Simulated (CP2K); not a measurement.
Runs of CP2K 2026.2 on PdPt. It takes space group R-3m (No. 166, trigonal). The conventional cell has a = 2.767 Å, b = 2.767 Å, c = 13.681 Å, α = 90.00°, β = 90.00°, γ = 120.00°. Around Pt (site symmetry -3m) lie 6 Pt at 2.77 Å and 6 Pd at 2.78 Å. Pd (site symmetry -3m) has 6 Pd at 2.77 Å and 6 Pt at 2.78 Å as nearest neighbours. The cell comes from a database or a generator and needn't be the stable form of this composition.

| potentials or basis | ADDED_MOS | gap on the mesh (eV) | pressure (GPa) |
| --- | --- | --- | --- |
| POTENTIAL_UZH Pt GTH-PBE-q18, Pd GTH-PBE-q18; ccGRB-D basis | [16] | none | 9.5 |
| GTH_POTENTIALS Pt GTH-PBE-q18, Pd GTH-PBE-q18; SZV-MOLOPT-SR-GTH basis | [1] | none | 37.5 |
| POTENTIAL_UZH Pt GTH-PBE-q18, Pd GTH-PBE-q18; TZVP-MOLOPT-PBE-GTH basis | [16] | none | 5.4 |
| GTH_POTENTIALS Pt GTH-PBE-q18, Pd GTH-PBE-q18; TZVP-MOLOPT-SR-GTH basis | [16] | none | (a) |
| POTENTIAL_UZH Pt GTH-PBE-q18, Pd GTH-PBE-q18; DZVP-MOLOPT-PBE-GTH basis | [16] | none | 5.9 |
| GTH_POTENTIALS Pt GTH-PBE-q18, Pd GTH-PBE-q18; DZVP-MOLOPT-SR-GTH basis | [16] | none | 5.3 |
| POTENTIAL_UZH Pt GTH-PBE-q18, Pd GTH-PBE-q18; TZV2P-MOLOPT-PBE-GTH basis | [16] | none | 5.4 |

Alike in all rows: task single point; level PBE; no spin polarisation; cell as given; k mesh 11 × 11 × 11; smearing fermi-dirac 0.05 eV.

Fill in the values left out.

(a) 5.0.

Caveats: the basis of atomic orbitals isn't converged, which shifts pressures, moduli and gaps; a minimal basis gives rough bond lengths, pressures and levels (some runs); the pressure on the cell as given is tens of GPa (some runs).

A k mesh can miss the band edges, and the runs leave out spin-orbit coupling on Pd, Pt.

A gap of «none» marks a metal or a gap under the smearing width.

Cost: 7 timed runs behind this (PBE single point; inputs of 2 atoms) took 32 s to 4.5 min of wall time each (median 2 min), on one thread of Arm Neoverse V2. Launch command: `OMP_NUM_THREADS=1 cp2k.psmp -i pdpt_scf.inp -o pdpt_scf.out`. The hosts were shared with other jobs.
